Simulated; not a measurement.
Wanted: the native input for a run.

| Property | Result |
| --- | --- |
| Task | elastic constants |
| Functional | LDA |
| Potentials or basis | built-in PAW |
| Cutoff | 420 eV (not typed: the program's choice for these potentials) |
| k mesh | 6 × 6 × 6 |
| Occupations | fermi-dirac, width 0.05 eV |
| Spin | no spin polarisation |
| Atoms under strain | relaxed |

YSb:

```xyz
2
Lattice="0.0000 3.0950 3.0950 3.0950 0.0000 3.0950 3.0950 3.0950 0.0000" Properties=species:S:1:pos:R:3 pbc="T T T"
Sb    0.0000    0.0000    0.0000
Y     3.0950    3.0950    3.0950
```

One way to write it, as run:

input.yaml

```yaml
crystal:
  lattice:
    - [0.0, 3.095, 3.095]
    - [3.095, 0.0, 3.095]
    - [3.095, 3.095, 0.0]
  atoms:
    - { symbol: Sb, position: [0.0, 0.0, 0.0] }
    - { symbol: "Y", position: [0.5, 0.5, 0.5] }
hamiltonian:
  xc: lda
  pseudopotentials: { kind: paw }
kpoints:
  mp_grid: { grid: [6, 6, 6] }
scf:
  occupations: { method: fermi_dirac, width: 0.05 }
output:
  forces: true
  stress: true
elastic:
  mode: relaxed_ion
  stencil: two_point
```

Potentials or basis: built-in PAW.

Command:

```sh
$ dft run input.yaml --threads 2 --pin off --max-ram 5632MiB --backend cpu --events-out ev --progress --plain --runs-dir out
```

Results of the run:

```json
{
  "Pressure": "-3.9 GPa",
  "Band gap on the k mesh": "none (metal or under the smearing width)",
  "Elastic constants C11, C12, C44": "126, 16, 22 GPa",
  "Voigt bulk modulus": "53 GPa"
}
```

Caveat: the cell is more than 3 GPa from zero pressure, which shifts response properties; elastic constants of metals need much finer meshes, so these are rough; the PAW data sets come from PBE, with cores solved anew for the run's functional, which leaves a small shift of forces and pressure.

Wall time 4.8 s on 2 threads of Intel(R) Xeon(R) Platinum 8488C (Sapphire Rapids) (shared host), peak memory 0.43 GiB.
